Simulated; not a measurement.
## Hf₂Si: a faulty run and its cure

Someone meant to compute Hf₂Si with PBE, plane waves and PAW and wrote this input.

```yaml
crystal:
  lattice:
    - [-1.7332410638, 1.7332410638, 1.3667707346]
    - [1.7332410638, -1.7332410638, 1.3667707346]
    - [1.7332410638, 1.7332410638, -1.3667707346]
  atoms:
    - { symbol: Hf, position: [0.84351362, 0.65648638, 0.5] }
    - { symbol: Hf, position: [0.34351362, 0.84351362, 0.18702724] }
    - { symbol: Hf, position: [0.15648638, 0.34351362, 0.5] }
    - { symbol: Hf, position: [0.65648638, 0.15648638, 0.81297276] }
    - { symbol: Si, position: [0.75, 0.75, 0.0] }
    - { symbol: Si, position: [0.25, 0.25, 0.0] }
basis:
  ecutwfc: 420
kpoints:
  mp_grid: { grid: [10, 10, 10] }
hamiltonian:
  xc: pbe
scf:
  occupations: { method: gaussian, width: 0.1 }
  max_iter: 94
output:
  forces: true
  stress: true
  eigenvalues: true
```

Command:

```bash
dft run input.yaml --threads 1 --pin off --max-ram 2560MiB --backend cpu --events-out ev --progress --plain --runs-dir out
```

The program printed (HF is the Harris–Foulkes energy, dr2 the density residual in eV):

```text
Pseudopotential: Hf, paw, valence charge 26, recommended cutoff 420 eV (normal)
Pseudopotential: Si, paw, valence charge 4, recommended cutoff 420 eV (normal)
Crystal: 6 atoms, lattice volume = 16.424 Å³
Basis set: ecut = 420 eV, 325 PW (Γ), exchange–correlation on 40×40×40 points (8 copies of the dense FFT grid, shifted against one another)
Bands: 68, of which v1, the nominal top of the filled ones, is band 56 counted from 1 (55 counted from 0)
Symmetry: 16 space group operations
Space group: I4/mcm (ITA 140), of the structure as read, at distance tolerance 2.5e-5 Å
k-points: 102 of 1000
Initial density: superposition of atomic densities, corrected by the library's trained network
SCF iter   1: HF=-63514.280704 eV  Δρ=2.15e0  dr2=3.43e2
SCF iter   2: HF=-63601.295122 eV  Δρ=1.25e0  dr2=1.26e2
SCF iter   3: HF=-63511.927004 eV  Δρ=2.28e-1  dr2=4.70e0
SCF iter   4: HF=-63513.215248 eV  Δρ=9.46e-2  dr2=3.63e-1
   ...
SCF iter   8: HF=-63515.672522 eV  Δρ=8.71e-4  dr2=7.95e-5
SCF iter   9: HF=-63515.672291 eV  Δρ=2.80e-4  dr2=9.67e-6
SCF iter  10: F=-63515.672287 eV  HF=-63515.672287 eV  Δρ=1.69e-5  dr2=1.96e-8
SCF 1 converged in 10 iterations: F = -63515.672287 eV  dr2 = 1.96e-8
SCF converged after 10 iterations
Free energy (F): -63515.672287 eV
E sigma→0 (E₀):  -63515.669840 eV
Entropy (-TS):   -0.004893 eV (-0.816 meV/atom)
Fermi energy:    125.379032 eV
--- Forces (eV/Å), atoms counted from 1 ---
  atom   1  Hf    38.04171603   -38.04171603     0.00000000
  atom   2  Hf   -38.04171603   -38.04171603     0.00000000
  atom   3  Hf   -38.04171603    38.04171603     0.00000000
  atom   4  Hf    38.04171603    38.04171603     0.00000000
  atom   5  Si    -0.00000000    -0.00000000     0.00000000
  atom   6  Si    -0.00000000     0.00000000     0.00000000
--- Stress (GPa, compression-positive) ---
    12692.247565       0.000000       0.000000
        0.000000   12692.247565       0.000000
        0.000000       0.000000   13528.264466
  P = ⅓ Tr σ = 12970.9199 GPa (129709.199 kbar)
```

Task: The run finished without an error. What is wrong all the same?

Result: The fault is lattice vectors converted from bohr twice. Every length is 0.529 of its true value, so the cell is crushed to 15 % of its volume. The cure is the vectors in angstrom.

The change to the input (which also takes the iteration limit of the reference run):

```diff
 crystal:
   lattice:
-    - [-1.7332410638, 1.7332410638, 1.3667707346]
-    - [1.7332410638, -1.7332410638, 1.3667707346]
-    - [1.7332410638, 1.7332410638, -1.3667707346]
+    - [-3.275352224, 3.275352224, 2.582823393]
+    - [3.275352224, -3.275352224, 2.582823393]
+    - [3.275352224, 3.275352224, -2.582823393]
 scf:
-  max_iter: 94
```

Result of the mended run: a pressure of 2.21 GPa, a largest force of 0.056 eV/Å, no gap. The faulty run's energy lay 108 eV per atom higher.

The mended run took 36 s on 1 thread of Intel(R) Xeon(R) Platinum 8488C (Sapphire Rapids), with other jobs on the host, peak memory 0.8 GiB.